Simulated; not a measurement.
The system is YbP.

```xyz
2
Lattice="0.0000 2.7757 2.7757 2.7757 0.0000 2.7757 2.7757 2.7757 0.0000" Properties=species:S:1:pos:R:3 pbc="T T T"
Yb    2.7757    2.7757    2.7757
P     0.0000    0.0000    0.0000
```

Base run:

```yaml
Program: an electronic-structure code
Functional: PBEsol
Potentials_or_basis: all-electron LAPW, scalar-relativistic
Cutoff: 241 eV (chosen from the basis error)
Basis_error_allowed: 0.001 eV/atom
k_mesh: 8 × 8 × 8
Occupations: fermi-dirac, width 0.05 eV
Spin: collinear spin, ferromagnetic start
Starting_moments: "[1.0, 0.0] μB"
```

Its results: pressure -1.3 GPa; net moment 0.00 μB per cell.

Problem. The run is repeated on the same cell with these changes: functional from PBEsol to PBE; occupations from fermi-dirac, width 0.05 eV to gaussian, width 0.025 eV. What comes out?

Solution. Pressure 2.4 GPa; net moment 0.23 μB per cell; site moments Yb +0.20; P +0.02 μB.

Caveats: an open f shell can end in a state above the lowest; the starting moments weren't kept (some runs).

Wall-clock times with 2 atoms in the input: PBE single point, 27 s; PBEsol band structure, 38 s. They ran on 2 threads of Arm Neoverse V2. Each time covers all that its run computed. The hosts were shared, and the program was a development build.
